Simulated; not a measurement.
# NbN: field gradients at two levels of theory

Cell: a structure deposited in the COD.

```
Nb N
1.0
     2.96700    0.00000    0.00000
    -1.48350    2.56950    0.00000
     0.00000    0.00000    5.53800
Nb N
2 2
Direct
  0.33333 0.66667 0.25000
  0.66667 0.33333 0.75000
  0.00000 0.00000 0.00000
  0.00000 0.00000 0.50000
```

Atoms are numbered from 1 in the order listed; like atoms form one site, named after its first atom.

First run. The numbers come from a DFT calculation (PBE, plane waves and PAW, scalar-relativistic, collinear spin, 420 eV cutoff, Γ-centred 12×12×6 k-points, Fermi–Dirac smearing 0.02 eV). Start moments as typed (μB): 2 on each Nb, none on the rest.

```
site  atom  V_zz (10²¹ V/m²)     η
  Nb     1              3.82  0.00
   N     3             -0.76  0.00
```

Second run. The same atoms and settings, except that spin–orbit coupling is included (fully relativistic PAW files), the mesh is 18×18×9 and the Fermi–Dirac smearing is 0.05 eV.

Question: Given the first result, estimate the second.

Answer: 

```
site  atom   V_zz     η  change of V_zz
  Nb     1   3.85  0.00           +0.03
   N     3  -0.80  0.00           -0.04
```

The largest change of V_zz is on N, from -0.76 to -0.80. In per cent, |V_zz| changes by +1 on Nb (all sites that start above 2).

At this cell the PBE pressure is 5 GPa, so with PBE the cell would grow if it were relaxed.
For the first run: The start moments die out, and the run ends without spin.

Timing: of two timed runs behind this (inputs of 4 atoms), the shorter needed 7.9 s of wall time and the longer 94 s, on one thread of AMD EPYC 9R14 (Zen 4). Launch command: `dft run input.yaml --threads 1 --pin off --max-ram 3072MiB --backend cpu --events-out ev --progress --plain --runs-dir out`. The hosts were shared, so the times are rough. The program was a development build.
